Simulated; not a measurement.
**LiMg: how the free axis answers a strain**

LiMg, Pm-3m, a = 3.431 Å. The structure is a Materials Project entry; whether it is the stable form wasn't checked. The program: PBE, PAW, 420 eV, Γ-centred 12×12×12 mesh on 2 atoms, Gaussian smearing 0.10 eV; no spin polarisation. Series: biaxial strain in the a-b plane, c and atoms relaxed; x is the strain in per cent. y is the change of c in per cent of 3.431 Å.

```
x (%) y (%)
 -6.0      ?
 -4.0   6.65
 -2.0   3.18
  0.0   0.00
  2.0  -2.68
  4.0  -4.44
  6.0  -5.20
```

Fit y = c1 x + c2 x² to the other rows, say what c1 measures, and predict the missing y.

Least squares on the rows shown. y = −1.376 x + 0.08011 x². With no stress along c, c1 = −2C12/C11 = -1.376. With a term in x³ added, the coefficient of x becomes -1.480, 8 % more, which shows how far this figure hangs on the form. At x = -6.0 the fit asked for gives 11.14 %. The run gave 13.79 %, so the fit is 2.65 % too low, 14 % of the span of the series, against an rms of 0.18 % on the fitted rows. The row lies outside the fitted range. With a term in x³ added, a fit to the same known rows predicts 10.11 %, further off still.

Wall time of the runs with 2 atoms in the input, where recorded: PBE single point, 1.1 s; PBE cell relaxation (6 runs), 10 to 17 s each. They ran on one thread (processor not recorded). The times give a sense of scale, and aren't a controlled comparison. The program was a development build.
